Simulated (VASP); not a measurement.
**VO2: band structure with PBE**

VO2:

```
V O
1.0
     6.01500   -1.84650    0.00000
     6.01500    1.84650    0.00000
    -1.78036    0.00000    6.16820
V O
4 8
Direct
  0.09800 0.09800 0.70000
  0.90200 0.90200 0.30000
  0.19500 0.19500 0.27500
  0.80500 0.80500 0.72500
  0.26200 0.26200 0.62700
  0.73800 0.73800 0.37300
  0.06600 0.06600 0.40500
  0.93400 0.93400 0.59500
  0.13700 0.13700 0.00900
  0.86300 0.86300 0.99100
  0.35800 0.35800 0.27100
  0.64200 0.64200 0.72900
```

```
Program                : VASP 6.6.1
Task                   : band structure
Functional             : PBE
Potentials or basis    : VASP PAW PBE potentials, release 64 (V, O)
Cutoff                 : 500 eV
k mesh                 : 6 × 6 × 4
Occupations            : fermi-dirac, width 0.05 eV
Spin                   : collinear spin, ferromagnetic start
Starting moments       : [2.0, 2.0, 2.0, 2.0, 0.0, 0.0, 0.0, 0.0, 0.0, 0.0, 0.0, 0.0] μB
Further INCAR settings : ALGO = Normal; EDIFF = 1e-06; NBANDS = 50
```

```yaml
Pressure: 5.2 GPa
Largest_force: 3.249 eV/Å
Band_gap_along_the_path: none (metal or under the smearing width)
Net_moment: 4.00 μB per cell
Site_moments: V +1.26, +0.92; O -0.03, -0.08, -0.09, -0.05 μB
Valence_electrons_inside_the_program's_atomic_spheres: V 5.18, 5.33; O 5.03, 5.06, 5.04
```

Forces in eV/Å, atoms in the order of the input:
```
V    0.520  0.000  0.435
V   -0.520  0.000 -0.435
V    0.734  0.000  2.545
V   -0.734  0.000 -2.545
O    0.340  0.000  1.973
O   -0.340  0.000 -1.973
O    0.168  0.000 -3.244
O   -0.168  0.000  3.244
O   -0.815  0.000 -0.778
O    0.815  0.000  0.778
O    0.116  0.000  0.151
O   -0.116  0.000 -0.151
```

Stress tensor (GPa, compression positive):
```
 1.17  0.00  1.04
 0.00 -1.46  0.00
 1.04  0.00 15.84
```

Levels at the corners of the path, in eV from the Fermi level:
Spin up:
```tsv
point	band 34	band 35	band 36	band 37	band 38	band 39
Γ	-0.70	-0.28	-0.01	0.19	0.44	0.79
Y	-0.62	-0.35	-0.30	0.20	0.27	0.93
Y	-0.62	-0.35	-0.30	0.20	0.27	0.93
F	-0.67	-0.31	-0.06	0.18	0.42	0.82
F	-0.67	-0.31	-0.06	0.18	0.42	0.82
L	-0.49	-0.41	-0.39	-0.18	-0.04	0.84
L	-0.49	-0.41	-0.39	-0.18	-0.04	0.84
I	-0.57	-0.32	0.00	0.29	0.37	0.51
I1	-0.57	-0.32	0.00	0.29	0.37	0.51
Z	-0.44	-0.38	-0.30	-0.26	0.27	0.80
Z	-0.44	-0.38	-0.30	-0.26	0.27	0.80
F1	-0.67	-0.31	-0.06	0.18	0.42	0.82
Y	-0.62	-0.35	-0.30	0.20	0.27	0.93
X1	-0.50	-0.26	-0.25	0.00	0.39	0.50
X	-0.50	-0.26	-0.25	0.00	0.39	0.50
Γ	-0.70	-0.28	-0.01	0.19	0.44	0.79
Γ	-0.70	-0.28	-0.01	0.19	0.44	0.79
N	-0.55	-0.24	-0.05	0.27	0.40	0.62
M	-0.18	0.02	0.03	0.23	0.44	0.54
Γ	-0.70	-0.28	-0.01	0.19	0.44	0.79
```
Spin down:
```tsv
point	band 29	band 30	band 31	band 32	band 33	band 34	band 35	band 36
Γ	-3.20	-3.15	-2.78	-2.24	0.62	0.73	0.93	1.27
Y	-3.18	-3.04	-2.59	-2.42	0.51	0.85	1.01	1.20
Y	-3.18	-3.04	-2.59	-2.42	0.51	0.85	1.01	1.20
F	-3.12	-3.09	-2.77	-2.27	0.61	0.75	0.92	1.24
F	-3.12	-3.09	-2.77	-2.27	0.61	0.75	0.92	1.24
L	-3.11	-2.83	-2.56	-2.45	0.76	0.77	1.00	1.06
L	-3.11	-2.83	-2.56	-2.45	0.76	0.77	1.00	1.06
I	-3.09	-2.97	-2.45	-2.40	0.67	0.78	0.99	1.11
I1	-3.09	-2.97	-2.45	-2.40	0.67	0.78	0.99	1.11
Z	-3.02	-3.01	-2.66	-2.31	0.74	0.78	0.91	1.00
Z	-3.02	-3.01	-2.66	-2.31	0.74	0.78	0.91	1.00
F1	-3.12	-3.09	-2.77	-2.27	0.61	0.75	0.92	1.24
Y	-3.18	-3.04	-2.59	-2.42	0.51	0.85	1.01	1.20
X1	-2.91	-2.67	-2.58	-2.45	0.83	0.90	0.97	0.99
X	-2.91	-2.67	-2.58	-2.45	0.83	0.90	0.97	0.99
Γ	-3.20	-3.15	-2.78	-2.24	0.62	0.73	0.93	1.27
Γ	-3.20	-3.15	-2.78	-2.24	0.62	0.73	0.93	1.27
N	-3.29	-3.04	-2.49	-2.32	0.67	0.77	1.07	1.08
M	-2.92	-2.70	-2.66	-2.53	0.59	0.94	1.24	1.24
Γ	-3.20	-3.15	-2.78	-2.24	0.62	0.73	0.93	1.27
```

It took 32 min on 1 thread of Intel(R) Xeon(R) Platinum 8488C (Sapphire Rapids) (shared host), peak memory 0.82 GiB.

Caveat: semilocal functionals often make such compounds metallic where correlation or magnetic order opens a gap, which also shifts bond lengths; forces of over 1 eV/Å show positions far from the minimum, so gaps and moduli don't describe the material at rest.
